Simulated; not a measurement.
# Gradients around a point defect in MgF2 with Cu replacing Mg

Defect: Cu replacing Mg, cell charge -1, 36 atoms; a supercell of MgF2 (space group Pnnm) built from a Materials Project structure (computed, not necessarily an observed phase), with the ions relaxed around the defect (PBE).

Space group P2/m (No. 10); a = 6.6322, b = 9.2770, c = 6.6322 Å, β = 91.11°.

```
site  Wyckoff  site symmetry       x       y       z
  Cu       1d            2/m  0.5000  0.0000  0.0000
 Mg2       2j              2  0.5000  0.3328  0.0000
 Mg4       1c            2/m  0.0000  0.0000  0.5000
 Mg5       2k              2  0.0000  0.3341  0.5000
 Mg7       2i              2  0.0000  0.8316  0.0000
 Mg9       1b            2/m  0.0000  0.5000  0.0000
Mg10       2l              2  0.5000  0.8342  0.5000
Mg12       1h            2/m  0.5000  0.5000  0.5000
 F13       2m              m  0.5060  0.0000  0.6871
 F14       4o              1  0.5032  0.3348  0.6936
 F16       2m              m  0.0028  0.0000  0.1973
 F17       4o              1  0.0042  0.3386  0.2010
 F25       4o              1  0.7122  0.8101  0.0037
 F27       2n              m  0.6958  0.5000  0.0033
 F28       4o              1  0.1949  0.8322  0.5035
 F30       2n              m  0.1972  0.5000  0.5039
```

One atom of each set is listed; the run and its k-mesh use a cell of 36 atoms with edges of 6.63, 6.63, 9.28 Å.

Method: Kohn–Sham DFT, PBE, plane waves and PAW, scalar-relativistic, 420 eV cutoff, Γ-centred 3×3×2 k-points, Fermi–Dirac smearing 0.01 eV, cell charge -1.

V_zz is the principal component of the electric field gradient with the largest magnitude, η = (V_xx − V_yy)/V_zz and C_Q = eQV_zz/h.

Moments used: Q(63Cu) = -220.0 mb; Q(25Mg) = 199.4 mb. A dash for C_Q marks nuclei without such a moment.

The last gradient column comes from a run on the pure host: its own cell of 6 atoms at the same lattice, PBE, 7×7×11 k-points, ions relaxed with PBE. Small differences can come from the two k-meshes.

(1) List the sites by distance from the defect with their parameters.

Results:

(1) The run is not spin-polarised.

```csv
site,atoms alike,distance (Å),to the next image (Å),V_zz (10²¹ V/m²),η,C_Q (MHz),V_zz (η) in the pure host
Cu,1,0.00,6.63,2.79,0.74,-14.8,Mg 0.68 (0.41)
F13,2,2.08,4.56,-5.32,0.36,–,-5.13 (0.36)
F25,4,2.26,5.51,-4.54,0.92,–,-5.13 (0.36)
Mg2,2,3.09,6.19,0.82,0.04,3.97,0.68 (0.41)
F16,2,3.56,3.57,-5.35,0.36,–,-5.13 (0.36)
Mg10,2,3.66,3.66,-0.98,0.28,-4.74,0.68 (0.41)
Mg7,2,3.67,3.67,-1.99,0.58,-9.61,0.68 (0.41)
F14,4,3.71,5.55,-4.97,0.23,–,-5.13 (0.36)
F28,4,4.14,4.23,-5.15,0.29,–,-5.13 (0.36)
Mg4,1,4.64,4.64,0.81,0.18,3.91,0.68 (0.41)
F17,4,4.76,4.76,-5.50,0.48,–,-5.13 (0.36)
F27,2,4.82,4.82,-4.57,0.66,–,-5.13 (0.36)
Mg9,1,5.70,5.70,-0.39,0.75,-1.86,0.68 (0.41)
F30,2,6.01,6.01,-5.26,0.36,–,-5.13 (0.36)
```

The nearest sites are listed, then the nearest (where missing) and the farthest of each element: 14 of 16 sites, with |V_zz| up to 0.86 on the others.

Against the pure host, among the host's own atoms, the gradient tensor moves most on Mg7 at 3.67 Å, by 1.79 along its most changed direction (V_zz from 0.68 to -1.99, now along another axis); on F30, the farthest listed (6.01 Å), it moves by 0.13. On Mg2, Mg10, Mg7 and Mg9 the largest value lies along another axis than in the host, so the two V_zz can't be compared directly.

The impurity has 6 F at 2.08–2.26 Å.

The defect repeats with the cell of 36 atoms, so it feels its images. F16, Mg10, Mg7, F28, Mg4, F17 and F27 and others lie about as near to a second image as to the first, so V_zz and η there (zeros too) aren't those beside a lone defect. The relaxation keeps the site symmetry 2/m of the start, so the impurity can't leave its site; a start off the site could end lower. A uniform background compensates the cell's charge. Where η is near 1 the sign of V_zz means little.

The relaxation (6 steps) took 5.8 min of wall time (5.9 min of CPU time) and 1.1 GiB at its peak, on 1 thread of Arm Neoverse V1 (aarch64; 8 cores open to the job, memory cap 3.0 GiB, no GPU), a shared host with a load of 0.6 a core.
